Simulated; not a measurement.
**Sn2Pt: elastic constants with PBE**

The system is Sn2Pt.

```
Pt Sn
1.0
     0.00000    3.21250    3.21250
     3.21250    0.00000    3.21250
     3.21250    3.21250    0.00000
Pt Sn
1 2
Direct
  0.00000 0.00000 0.00000
  0.75000 0.75000 0.75000
  0.25000 0.25000 0.25000
```

| Property | Result |
| --- | --- |
| Program | unnamed code |
| Task | elastic constants |
| Functional | PBE |
| Potentials or basis | built-in PAW |
| Cutoff | 420 eV (not typed: the program's choice for these potentials) |
| k mesh | 5 × 5 × 5 |
| Occupations | fermi-dirac, width 0.05 eV |
| Spin | no spin polarisation |
| Atoms under strain | relaxed |

```yaml
Pressure: 6.0 GPa
Band_gap_on_the_k_mesh: none (metal or under the smearing width)
Elastic_constants_C11_C12_C44: 176, 105, 18 GPa
Voigt_bulk_modulus: 128 GPa
```

Levels at points of the mesh, in eV from the Fermi level:
| k point | band 20 | band 21 | band 22 | band 23 | band 24 | band 25 | band 26 | band 27 |
| --- | --- | --- | --- | --- | --- | --- | --- | --- |
| (0.00, 0.00, 0.00) | -3.73 | -2.90 | 2.37 | 2.37 | 2.37 | 2.70 | 2.70 | 2.70 |

Elastic tensor in Voigt notation (GPa, in the Cartesian axes of the cell as first typed):
```
176 105 105   0   0   0
105 176 105   0   0   0
105 105 176   0   0   0
  0   0   0  18   0   0
  0   0   0   0  18   0
  0   0   0   0   0  18
```

It took 11 s on 2 threads of Arm Neoverse V2 (shared host), peak memory 0.39 GiB.

Caveat: the cell is more than 3 GPa from zero pressure, which shifts response properties; elastic constants of metals need much finer meshes, so these are rough. Spin-orbit coupling is left out, which matters for the levels of Pt.
